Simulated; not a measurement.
# SnSb: stiffness from strained cells

How stiff is the crystal, and how unevenly? Runs: reference run (LAPW); ions clamped (LAPW); at 20 GPa (LAPW). Companion runs by PAW are cited.

Computed with an electronic-structure code (DFT PBEsol, all-electron LAPW, scalar-relativistic unless said, unless a step's input says otherwise).

1 further run of the same task is left out (it didn't finish).

## (1) Starting point

The structure is cubic, space group Fm-3m (No. 225). Conventional cell: a = 6.087 Å, b = 6.087 Å, c = 6.087 Å, α = 90.00°, β = 90.00°, γ = 90.00°. Sn (site symmetry m-3m) is surrounded by 6 Sb at 3.04 Å. Sb (site symmetry m-3m) is surrounded by 6 Sn at 3.04 Å.

As a file:

```
Sn Sb
1.0
     0.00000    3.04375    3.04375
     3.04375    0.00000    3.04375
     3.04375    3.04375    0.00000
Sn Sb
1 1
Direct
  0.00000 0.00000 0.00000
  0.50000 0.50000 0.50000
```

Cartesian axes are those of the input's lattice vectors. The structure goes back to a database entry.

## (2) Reference run, LAPW

input.yaml

```yaml
crystal:
  lattice:
    - [0.0, 3.04374813762, 3.04374813762]
    - [3.04374813762, 0.0, 3.04374813762]
    - [3.04374813762, 3.04374813762, 0.0]
  atoms:
    - { symbol: Sn, position: [0.0, 0.0, 0.0] }
    - { symbol: Sb, position: [0.5, 0.5, 0.5] }
kpoints:
  mp_grid: { grid: [12, 12, 12] }
scf:
  occupations: { method: fermi_dirac, width: 0.05 }
hamiltonian:
  xc: pbesol
  pseudopotentials: { kind: all_electron, lapw: { basis_error: 0.001 } }
elastic:
  mode: relaxed_ion
  stencil: two_point
  amplitude: 0.008
```

Run with:

```bash
$ dft run input.yaml --threads 1 --pin off --max-ram 2048MiB --backend cpu --events-out ev --progress --plain --runs-dir out
```

The log of the run:

```text
LAPW: plane waves up to 7.652 Å⁻¹, error target 1.0e-3 eV per atom; small_component_spin mean_spin; Sn in spheres of 1.481 Å, 22 of its electrons in bands, Dirac shells []; Sb in spheres of 1.471 Å, 23 of its electrons in bands, Dirac shells [] (how accurate: hamiltonian.pseudopotentials.lapw.basis_error, Limitations)
Engine: dft
Pseudopotentials: kind: all_electron
Pseudopotential: Sn, LAPW, valence charge 22, lapw/all_electron/scalar/gaussian/Sn, Koelling and Harmon's equation, gaussian nucleus
Pseudopotential: Sb, LAPW, valence charge 23, lapw/all_electron/scalar/gaussian/Sb, Koelling and Harmon's equation, gaussian nucleus
Functional definition: PBEsol
  exchange = pbesol_x
  correlation = pbesol_c
Crystal: 2 atoms, lattice volume = 56.397 Å³
Basis set: ecut = 223.0947555026805 eV, 411 PW (Γ), exchange–correlation at level 2
Bands: 27, of which v1, the nominal top of the filled ones, is band 23 counted from 1 (22 counted from 0)
Symmetry: 48 space group operations
Space group: Fm-3m (ITA 225), of the structure as read, at distance tolerance 3.8e-5 Å
k-points: 72 of 1728
Non-local potential: Sn, projectors of the file, none
Non-local potential: Sb, projectors of the file, none
Initial density: superposition of atomic densities (chi_scale 0.1, normalization cell, long waves kept (reshape's long-wave potential 0.00 eV rms))
Initial wavefunctions: plane waves of lowest kinetic energy (no species holds an atomic orbital)
Functional: x = pbesol(κ = 0.804, μ = 0.12345679012345678), c = pbesol(β = 0.046)
iter 1 solved again at ethr=1.66e-4 eV; its pass at ethr=1.00e-1 eV (dr2=7.49e-2 eV) is discarded
SCF iter   1: F=—  HF=-344306.915010 eV  |F-HF|=—  |Δ(HF+E_count)|=         —  Δρ=1.11e-2  dr2=7.58e-2  ethr=1.66e-4  ⟨swp⟩=3.0  Hψ=12946  notcnv=0
preconditioner: auto → Kerker (q_TF=auto, 2.628 Å⁻¹)  [metal: Δε(μ)=0.033 eV  Ē_g=17.424 eV  σ=0.050 eV  W_gap=0.17  n_scr=14 (ndim 8)  ℏωp=21.6 eV  f_vac=0.004  D(μ)=0.87/eV (n_scr^D=0)]
SCF iter   2: F=—  HF=-344306.891195 eV  |F-HF|=—  |Δ(HF+E_count)|=   2.38e-2  Δρ=7.21e-3  dr2=3.40e-2  ethr=1.66e-4  ⟨swp⟩=2.0  Hψ=5871  notcnv=0
SCF iter   3: F=—  HF=-344306.888978 eV  |F-HF|=—  |Δ(HF+E_count)|=   2.22e-3  Δρ=3.53e-3  dr2=9.78e-3  ethr=7.55e-5  ⟨swp⟩=2.0  Hψ=5663  notcnv=0
SCF iter   4: F=—  HF=-344306.888398 eV  |F-HF|=—  |Δ(HF+E_count)|=   5.80e-4  Δρ=1.23e-3  dr2=1.49e-3  ethr=2.17e-5  ⟨swp⟩=2.0  Hψ=5658  notcnv=0
iter 5 solved again at ethr=3.13e-7 eV; its pass at ethr=3.30e-6 eV (dr2=1.41e-4 eV) is discarded
SCF iter   5: F=—  HF=-344306.888298 eV  |F-HF|=—  |Δ(HF+E_count)|=   9.96e-5  Δρ=3.80e-4  dr2=1.41e-4  ethr=3.13e-7  ⟨swp⟩=2.0  Hψ=9667  notcnv=0
SCF iter   6: F=—  HF=-344306.888258 eV  |F-HF|=—  |Δ(HF+E_count)|=   4.05e-5  Δρ=2.43e-4  dr2=4.11e-5  ethr=3.13e-7  ⟨swp⟩=2.0  Hψ=5654  notcnv=0
SCF iter   7: F=—  HF=-344306.888273 eV  |F-HF|=—  |Δ(HF+E_count)|=   1.48e-5  Δρ=7.60e-5  dr2=4.84e-6  ethr=9.13e-8  ⟨swp⟩=2.8  Hψ=5748  notcnv=0
SCF iter   8: F=—  HF=-344306.888274 eV  |F-HF|=—  |Δ(HF+E_count)|=   1.21e-6  Δρ=2.05e-5  dr2=4.34e-7  ethr=1.07e-8  ⟨swp⟩=2.8  Hψ=5774  notcnv=0
SCF iter   9: F=—  HF=-344306.888274 eV  |F-HF|=—  |Δ(HF+E_count)|=   9.51e-8  Δρ=6.31e-6  dr2=3.39e-8  ethr=9.65e-10  ⟨swp⟩=2.0  Hψ=5654  notcnv=0
SCF iter  10: F=—  HF=-344306.888274 eV  |F-HF|=—  |Δ(HF+E_count)|=  6.98e-10  Δρ=1.55e-6  dr2=1.79e-9  ethr=7.52e-11  ⟨swp⟩=2.0  Hψ=5654  notcnv=0
SCF iter  11: F=—  HF=-344306.888274 eV  |F-HF|=—  |Δ(HF+E_count)|=  1.16e-10  Δρ=3.51e-7  dr2=8.71e-11  ethr=3.97e-12  ⟨swp⟩=2.8  Hψ=5760  notcnv=0
SCF iter  12: F=—  HF=-344306.888274 eV  |F-HF|=—  |Δ(HF+E_count)|=  3.49e-10  Δρ=1.18e-7  dr2=9.03e-12  ethr=2.38e-12 (applied; sched 1.00e-12)  ⟨swp⟩=2.0  Hψ=5654  notcnv=0
SCF iter  13: F=—  HF=-344306.888274 eV  |F-HF|=—  |Δ(HF+E_count)|=  5.82e-11  Δρ=4.45e-8  dr2=1.21e-12  ethr=2.38e-12 (applied; sched 1.00e-12)  ⟨swp⟩=2.0  Hψ=5654  notcnv=0
SCF iter  14: F=—  HF=-344306.888274 eV  |F-HF|=—  |Δ(HF+E_count)|=  5.82e-11  Δρ=1.14e-8  dr2=5.20e-14  ethr=2.38e-12 (applied; sched 1.00e-12)  ⟨swp⟩=2.0  Hψ=5654  notcnv=0
SCF iter  15: F=-344306.888274 eV  HF=-344306.888274 eV  |F-HF|=0.00e0  |Δ(HF+E_count)|=  2.33e-10  Δρ=6.96e-9  dr2=6.91e-15  ethr=2.38e-12 (applied; sched 1.00e-12)  ⟨swp⟩=2.0  Hψ=5654  notcnv=0
SCF 1 converged in 15 iterations: F = -344306.888274 eV  dr2 = 6.91e-15
Crystal: 2 atoms, lattice volume = 55.946 Å³
Basis set: ecut = 224.29258328060072 eV, 411 PW (Γ), exchange–correlation at level 2
Symmetry: 16 space group operations
k-points: 163 of 1728
Initial density: handed on by an earlier stage of this run
Initial wavefunctions: plane waves of lowest kinetic energy (no species holds an atomic orbital; no wavefunctions were taken with the density)
iter 1 solved again at ethr=1.94e-7 eV; its pass at ethr=1.00e-1 eV (dr2=8.74e-5 eV) is discarded
SCF iter   1: F=—  HF=-344306.886833 eV  |F-HF|=—  |Δ(HF+E_count)|=         —  Δρ=3.38e-4  dr2=8.16e-5  ethr=1.94e-7  ⟨swp⟩=5.0  Hψ=37163  notcnv=0
preconditioner: auto → LDOS  [metal: Δε(μ)=0.022 eV  Ē_g=17.716 eV  σ=0.050 eV  W_gap=0.11  n_scr=14 (ndim 8)  ℏωp=21.6 eV  f_vac=0.026  D(μ)=1.04/eV (n_scr^D=8)  β→1.0]
iter 2 solved again at ethr=8.34e-9 eV; its pass at ethr=1.81e-7 eV (dr2=3.75e-6 eV) is discarded
SCF iter   2: F=—  HF=-344306.886809 eV  |F-HF|=—  |Δ(HF+E_count)|=   2.42e-5  Δρ=8.47e-5  dr2=3.75e-6  ethr=8.34e-9  ⟨swp⟩=2.0  Hψ=22328  notcnv=0
SCF iter   3: F=—  HF=-344306.886807 eV  |F-HF|=—  |Δ(HF+E_count)|=   1.42e-6  Δρ=1.27e-5  dr2=1.13e-7  ethr=8.33e-9  ⟨swp⟩=3.0  Hψ=13280  notcnv=0
SCF iter   4: F=—  HF=-344306.886807 eV  |F-HF|=—  |Δ(HF+E_count)|=   4.19e-9  Δρ=1.68e-6  dr2=2.22e-9  ethr=2.52e-10  ⟨swp⟩=2.8  Hψ=12913  notcnv=0
SCF iter   5: F=—  HF=-344306.886807 eV  |F-HF|=—  |Δ(HF+E_count)|=   6.75e-9  Δρ=4.34e-7  dr2=1.46e-10  ethr=4.93e-12  ⟨swp⟩=2.1  Hψ=12800  notcnv=0
SCF iter   6: F=—  HF=-344306.886807 eV  |F-HF|=—  |Δ(HF+E_count)|=  6.40e-10  Δρ=1.52e-7  dr2=1.27e-11  ethr=2.38e-12 (applied; sched 1.00e-12)  ⟨swp⟩=2.0  Hψ=12778  notcnv=0
SCF iter   7: F=—  HF=-344306.886807 eV  |F-HF|=—  |Δ(HF+E_count)|=  5.82e-10  Δρ=2.39e-8  dr2=2.89e-13  ethr=2.38e-12 (applied; sched 1.00e-12)  ⟨swp⟩=2.0  Hψ=12778  notcnv=0
SCF iter   8: F=-344306.886807 eV  HF=-344306.886807 eV  |F-HF|=2.33e-10  |Δ(HF+E_count)|=  1.16e-10  Δρ=4.38e-9  dr2=4.76e-15  ethr=2.38e-12 (applied; sched 1.00e-12)  ⟨swp⟩=2.0  Hψ=12778  notcnv=0
SCF 2 converged in 8 iterations: F = -344306.886807 eV  dr2 = 4.76e-15
Crystal: 2 atoms, lattice volume = 56.848 Å³
Basis set: ecut = 221.91279306805893 eV, 411 PW (Γ), exchange–correlation at level 2
iter 1 solved again at ethr=2.16e-7 eV; its pass at ethr=1.00e-1 eV (dr2=9.73e-5 eV) is discarded
SCF iter   1: F=—  HF=-344306.886777 eV  |F-HF|=—  |Δ(HF+E_count)|=         —  Δρ=3.34e-4  dr2=8.28e-5  ethr=2.16e-7  ⟨swp⟩=4.9  Hψ=37067  notcnv=0
preconditioner: auto → LDOS  [metal: Δε(μ)=0.025 eV  Ē_g=17.639 eV  σ=0.050 eV  W_gap=0.12  n_scr=14 (ndim 8)  ℏωp=21.5 eV  f_vac=0.029  D(μ)=1.10/eV (n_scr^D=8)  β→1.0]
iter 2 solved again at ethr=8.12e-9 eV; its pass at ethr=1.84e-7 eV (dr2=3.66e-6 eV) is discarded
SCF iter   2: F=—  HF=-344306.886752 eV  |F-HF|=—  |Δ(HF+E_count)|=   2.48e-5  Δρ=8.41e-5  dr2=3.65e-6  ethr=8.12e-9  ⟨swp⟩=2.0  Hψ=22378  notcnv=0
SCF iter   3: F=—  HF=-344306.886751 eV  |F-HF|=—  |Δ(HF+E_count)|=   1.33e-6  Δρ=1.25e-5  dr2=1.13e-7  ethr=8.12e-9  ⟨swp⟩=3.0  Hψ=13340  notcnv=0
SCF iter   4: F=—  HF=-344306.886751 eV  |F-HF|=—  |Δ(HF+E_count)|=  6.40e-10  Δρ=1.66e-6  dr2=2.19e-9  ethr=2.52e-10  ⟨swp⟩=2.8  Hψ=12972  notcnv=0
SCF iter   5: F=—  HF=-344306.886751 eV  |F-HF|=—  |Δ(HF+E_count)|=  1.75e-10  Δρ=2.32e-7  dr2=3.84e-11  ethr=4.87e-12  ⟨swp⟩=2.2  Hψ=12881  notcnv=0
SCF iter   6: F=—  HF=-344306.886751 eV  |F-HF|=—  |Δ(HF+E_count)|=  4.66e-10  Δρ=1.86e-7  dr2=8.26e-12  ethr=2.38e-12 (applied; sched 1.00e-12)  ⟨swp⟩=2.0  Hψ=12839  notcnv=0
SCF iter   7: F=—  HF=-344306.886751 eV  |F-HF|=—  |Δ(HF+E_count)|=  5.82e-10  Δρ=2.69e-8  dr2=1.39e-13  ethr=2.38e-12 (applied; sched 1.00e-12)  ⟨swp⟩=2.0  Hψ=12839  notcnv=0
SCF iter   8: F=-344306.886751 eV  HF=-344306.886751 eV  |F-HF|=1.75e-10  |Δ(HF+E_count)|=  2.33e-10  Δρ=2.58e-9  dr2=1.25e-15  ethr=2.38e-12 (applied; sched 1.00e-12)  ⟨swp⟩=2.0  Hψ=12839  notcnv=0
SCF 3 converged in 8 iterations: F = -344306.886751 eV  dr2 = 1.25e-15
Crystal: 2 atoms, lattice volume = 56.396 Å³
Basis set: ecut = 223.097135211802 eV, 411 PW (Γ), exchange–correlation at level 2
Symmetry: 8 space group operations
k-points: 280 of 1728
iter 1 solved again at ethr=4.24e-8 eV; its pass at ethr=1.00e-1 eV (dr2=1.91e-5 eV) is discarded
SCF iter   1: F=—  HF=-344306.888158 eV  |F-HF|=—  |Δ(HF+E_count)|=         —  Δρ=9.89e-5  dr2=5.51e-6  ethr=4.24e-8  ⟨swp⟩=5.6  Hψ=65890  notcnv=0
preconditioner: auto → LDOS  [metal: Δε(μ)=0.014 eV  Ē_g=17.676 eV  σ=0.050 eV  W_gap=0.07  n_scr=14 (ndim 8)  ℏωp=21.6 eV  f_vac=0.026  D(μ)=1.09/eV (n_scr^D=8)  β→1.0]
iter 2 solved again at ethr=2.29e-10 eV; its pass at ethr=1.23e-8 eV (dr2=1.03e-7 eV) is discarded
SCF iter   2: F=—  HF=-344306.888158 eV  |F-HF|=—  |Δ(HF+E_count)|=   6.59e-7  Δρ=1.77e-5  dr2=1.03e-7  ethr=2.29e-10  ⟨swp⟩=2.0  Hψ=38315  notcnv=0
SCF iter   3: F=—  HF=-344306.888158 eV  |F-HF|=—  |Δ(HF+E_count)|=   4.69e-8  Δρ=3.00e-6  dr2=8.47e-9  ethr=2.29e-10  ⟨swp⟩=3.0  Hψ=23057  notcnv=0
SCF iter   4: F=—  HF=-344306.888158 eV  |F-HF|=—  |Δ(HF+E_count)|=   2.62e-9  Δρ=1.06e-6  dr2=8.32e-10  ethr=1.88e-11  ⟨swp⟩=3.0  Hψ=22556  notcnv=0
SCF iter   5: F=—  HF=-344306.888158 eV  |F-HF|=—  |Δ(HF+E_count)|=  2.91e-10  Δρ=2.69e-7  dr2=4.20e-11  ethr=2.41e-12 (applied; sched 1.85e-12)  ⟨swp⟩=2.8  Hψ=22311  notcnv=0
SCF iter   6: F=—  HF=-344306.888158 eV  |F-HF|=—  |Δ(HF+E_count)|=  3.49e-10  Δρ=5.25e-8  dr2=1.87e-12  ethr=2.38e-12 (applied; sched 1.00e-12)  ⟨swp⟩=2.0  Hψ=21990  notcnv=0
SCF iter   7: F=-344306.888158 eV  HF=-344306.888158 eV  |F-HF|=1.75e-10  |Δ(HF+E_count)|=  6.40e-10  Δρ=7.50e-9  dr2=2.91e-14  ethr=2.38e-12 (applied; sched 1.00e-12)  ⟨swp⟩=2.0  Hψ=21990  notcnv=0
SCF 4 converged in 7 iterations: F = -344306.888158 eV  dr2 = 2.91e-14
iter 1 solved again at ethr=3.52e-8 eV; its pass at ethr=1.00e-1 eV (dr2=1.58e-5 eV) is discarded
SCF iter   1: F=—  HF=-344306.888158 eV  |F-HF|=—  |Δ(HF+E_count)|=         —  Δρ=9.89e-5  dr2=5.51e-6  ethr=3.52e-8  ⟨swp⟩=5.7  Hψ=66253  notcnv=0
iter 2 solved again at ethr=2.29e-10 eV; its pass at ethr=1.23e-8 eV (dr2=1.03e-7 eV) is discarded
SCF iter   2: F=—  HF=-344306.888158 eV  |F-HF|=—  |Δ(HF+E_count)|=   6.56e-7  Δρ=1.77e-5  dr2=1.03e-7  ethr=2.29e-10  ⟨swp⟩=2.0  Hψ=38320  notcnv=0
SCF iter   3: F=—  HF=-344306.888158 eV  |F-HF|=—  |Δ(HF+E_count)|=   4.68e-8  Δρ=3.00e-6  dr2=8.47e-9  ethr=2.29e-10  ⟨swp⟩=3.0  Hψ=23059  notcnv=0
SCF iter   4: F=—  HF=-344306.888158 eV  |F-HF|=—  |Δ(HF+E_count)|=   1.34e-9  Δρ=1.07e-6  dr2=8.32e-10  ethr=1.88e-11  ⟨swp⟩=3.0  Hψ=22552  notcnv=0
SCF iter   5: F=—  HF=-344306.888158 eV  |F-HF|=—  |Δ(HF+E_count)|=   1.28e-9  Δρ=2.68e-7  dr2=4.20e-11  ethr=2.41e-12 (applied; sched 1.85e-12)  ⟨swp⟩=2.8  Hψ=22303  notcnv=0
SCF iter   6: F=—  HF=-344306.888158 eV  |F-HF|=—  |Δ(HF+E_count)|=    0.00e0  Δρ=5.18e-8  dr2=1.83e-12  ethr=2.38e-12 (applied; sched 1.00e-12)  ⟨swp⟩=2.0  Hψ=21990  notcnv=0
SCF iter   7: F=-344306.888158 eV  HF=-344306.888158 eV  |F-HF|=0.00e0  |Δ(HF+E_count)|=  1.16e-10  Δρ=7.41e-9  dr2=2.84e-14  ethr=2.38e-12 (applied; sched 1.00e-12)  ⟨swp⟩=2.0  Hψ=21990  notcnv=0
SCF 5 converged in 7 iterations: F = -344306.888158 eV  dr2 = 2.84e-14
SCF converged after 15 iterations
Free energy (F): -344306.888274 eV
Harris-Foulkes:  -344306.888274 eV  (|F-HF|=0.00e0)
Internal energy: -344306.879538 eV  (E = F + TS)
E sigma→0 (E₀):  -344306.883906 eV
Entropy (-TS):   -0.008736 eV (-4.368 meV/atom)
Fermi energy:    13.082656 eV
--- Per-component energies (eV) ---
  E_band       = -1594.026924
  E_kinetic    = 362467.342007
  E_xc         = -8988.933681
  E_electrostatic = -697785.287864  (all electrons and nuclei)
  E_smearing   = -0.008736  (= −TS)
  E_closure    = 0.000000  (closes the sum)
  E_atoms      = -344298.062266  (free atoms, spherical and without spin; not in F)
  Σ components = -344306.888274   (vs F -344306.888274, Δ=0.00e0)
  Basis errors (estimates in eV, not in F): energy 3.3e-4 per atom: plane waves 3.3e-4 (1.8e-4 summed), levels above the bands 1.7e-49, relativity 1.4e-8, radial functions 6.7e-6, core shells 7.2e-9; eigenvalues (radial functions only) 5.9e-7; not estimated: angular momenta, meshes, grids; target (lapw.basis_error) 1.0e-3; muffin-tin radii Sn 1.481 Å, Sb 1.471 Å
--- Forces (eV/Å), atoms counted from 1 ---
  atom   1  Sn     0.00000000     0.00000000    -0.00000000
  atom   2  Sb    -0.00000000     0.00000000     0.00000000
  max |Σ_I F_I| component: 1.86e-30 eV/Å
--- Stress (GPa, compression-positive) ---
       -0.019172       0.000000       0.000000
        0.000000      -0.019172       0.000000
        0.000000       0.000000      -0.019172
  P = ⅓ Tr σ = -0.0192 GPa (-0.192 kbar)
--- Band table (eV; the first three rows and the last of 72) ---
  k-point 0: bands = ["-130.7124", "-116.1556", "-83.7382", "-83.7382", "-83.7382", "-71.9888", "-71.9888", "-71.9888", "-15.6623", "-15.6623", "-15.6478", "-15.6478", "-15.6478", "-8.3139", "-8.3139", "-8.3023", "-8.3023", "-8.3023", "1.1747", "10.7705", "12.2643", "12.2643", "12.2643", "17.6844", "17.6844", "17.6844", "18.4811"]
  k-point 1: bands = ["-130.7124", "-116.1556", "-83.7382", "-83.7382", "-83.7382", "-71.9888", "-71.9888", "-71.9888", "-15.6621", "-15.6621", "-15.6477", "-15.6476", "-15.6476", "-8.3148", "-8.3148", "-8.3022", "-8.3018", "-8.3018", "1.2548", "10.0726", "12.2742", "12.2742", "12.7846", "17.2656", "17.2656", "17.3646", "18.3268"]
  k-point 2: bands = ["-130.7124", "-116.1556", "-83.7382", "-83.7382", "-83.7382", "-71.9888", "-71.9888", "-71.9888", "-15.6616", "-15.6616", "-15.6474", "-15.6469", "-15.6469", "-8.3174", "-8.3174", "-8.3020", "-8.3002", "-8.3002", "1.4937", "8.8794", "12.3129", "12.3129", "13.4352", "16.4323", "16.4323", "16.7089", "18.3768"]
  k-point 71: bands = ["-130.7124", "-116.1556", "-83.7382", "-83.7382", "-83.7382", "-71.9889", "-71.9889", "-71.9889", "-15.6626", "-15.6588", "-15.6454", "-15.6454", "-15.6412", "-8.3365", "-8.3193", "-8.2980", "-8.2980", "-8.2863", "4.2173", "6.0120", "8.6893", "8.6893", "14.0937", "14.8419", "18.7104", "18.7104", "21.0767"]
--- Elastic constants: 2 strain directions × 2 members + reference (group order 48) ---
  dense FFT box of the reference and of every strained cell: 24×24×24
  strains applied: 11, 23; error gains: componentwise 1.00 (the most a stress slope's error grows in a printed constant), spectral 1.73 (1 for all six strains in a standard setting)
  C = ∂σ_k/∂η_j (tension-positive GPa; Voigt order 11 22 33 23 13 12):
       133.386     22.564     22.564      0.000      0.000     -0.000
        22.564    133.386     22.564     -0.000     -0.000      0.000
        22.564     22.564    133.386     -0.000     -0.000      0.000
         0.000      0.000      0.000     10.296     -0.000     -0.000
        -0.000      0.000      0.000      0.000     10.296      0.000
        -0.000      0.000     -0.000      0.000     -0.000     10.296
  reference stress σ⁰ (GPa):      0.019      0.019      0.019     -0.000     -0.000     -0.000
  no Pulay correction (none for the plane-wave cutoff is built on LAPW): the batch's stresses and constants are at fixed plane waves
  C* (energy form; C + prestress term) asymmetry max|C*_kj − C*_jk| = 7.105e-15 GPa — a small one proves nothing (zero by symmetry where the batch's group is 432, −43m or m−3m); a large one is finite-difference/SCF noise where every solve meets its electron count
  moduli (Voigt/Reuss/Hill, GPa): K = 59.50/59.50/59.50   G = 28.34/15.27/21.80   E = 58.29   ν = 0.337
  mechanically stable: yes (min eigenvalue of sym C = 10.30 GPa)
  where every solve meets its electron count the energy-path curvature estimates C_jj along a normal strain and C_jj − ¼(σ⁰_aa + σ⁰_bb) along a shear (ab), closely only under elastic.basis: deformed
  strain η (Voigt 11):  stress-route row diagonal C_11 = 133.39 GPa, energy-path curvature d²(F+E_count)/dδ²/Ω₀ = 132.68 GPa
         δ    σ_11 (GPa)             F (eV)   n_scf  n_hpsi   n_pw
    -8.000e-3      -1.0788     -344306.8868074       8  138814    444   relax 0 steps, max|allowed force component| 1.48e-31 eV/Å
     8.000e-3       1.0554     -344306.8867512       8  139167    444   relax 0 steps, max|allowed force component| 1.17e-31 eV/Å
  strain η (Voigt 23):  stress-route row diagonal C_44 = 10.30 GPa, energy-path curvature d²(F+E_count)/dδ²/Ω₀ = 10.24 GPa
         δ    σ_23 (GPa)             F (eV)   n_scf  n_hpsi   n_pw
    -8.000e-3      -0.0824     -344306.8881585       7  219571    444   relax 0 steps, max|allowed force component| 4.14e-30 eV/Å
     8.000e-3       0.0824     -344306.8881585       7  219933    444   relax 0 steps, max|allowed force component| 5.92e-31 eV/Å
```

Run time: 2.2 min. Hardware: 1 thread of Intel Xeon 6975P-C (Granite Rapids), shared host; peak memory 1.1 GiB.

C in GPa (Voigt order xx, yy, zz, yz, xz, xy):

```
133.4  22.6  22.6   0.0   0.0   0.0
 22.6 133.4  22.6   0.0   0.0   0.0
 22.6  22.6 133.4   0.0   0.0   0.0
  0.0   0.0   0.0  10.3   0.0   0.0
  0.0   0.0   0.0   0.0  10.3   0.0
  0.0   0.0   0.0   0.0   0.0  10.3
```

(Part 1 of 3 ends here.)
